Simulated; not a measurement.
## GaP: deformation potentials from a series

```
CELL_PARAMETERS angstrom
0.00000 2.72525 2.72525
2.72525 0.00000 2.72525
2.72525 2.72525 0.00000
ATOMIC_POSITIONS crystal
Ga 0.00000 0.00000 0.00000
P 0.75000 0.75000 0.75000
```

Atom numbers follow the list: Ga1, P2.

The geometry is COD entry 9008846, unchecked; take it as a test cell.

These are results of an electronic-structure code, DFT, LDA, all-electron LAPW, scalar-relativistic, not measurements.

Sampling and basis: a Γ-centred 10×10×10 k mesh, Fermi–Dirac smearing of 0.05 eV, basis error target 0.5 meV/atom, no spin polarisation.

The strain is applied along the Cartesian axes of the cell as listed (γ is the engineering shear, twice εxy = εyz = εzx). Fractional coordinates are held (clamped ions).

Only quantities that a quadratic follows smoothly over the whole series are listed; rougher ones are left out.

```tsv
γ	singlet less doublet of the top filled triplet at Γ (eV)
-0.0300	0.098
-0.0200	0.073
0.0000	0.000
0.0100	-0.049
0.0200	-0.107
0.0300	-0.174
```

(1) Fit the series and give the slopes at zero strain.

(2) One run, at γ = -0.0100, is withheld. Predict its row.

Answers

(1) Least-squares fits y = p0 + p1 x + p2 x² to the rows give singlet less doublet of the top filled triplet at Γ (eV): p1 = -4.52, p2 = -42. These are clamped-ion slopes; letting the atoms relax inside the sheared cell changes them.

(2) The fits give 0.041; the run gave 0.041.

Timing: 7 timed runs behind this (inputs of 2 atoms) needed 22 to 36 s of wall time each (median 35 s), on one thread of Arm Neoverse V2 or Intel Xeon Platinum 8375C (Ice Lake). Launch command: `dft run input.yaml --threads 1 --pin off --max-ram 3072MiB --backend cpu --events-out ev --progress --plain --runs-dir out`. The hosts were shared with other jobs. The program was a development build.
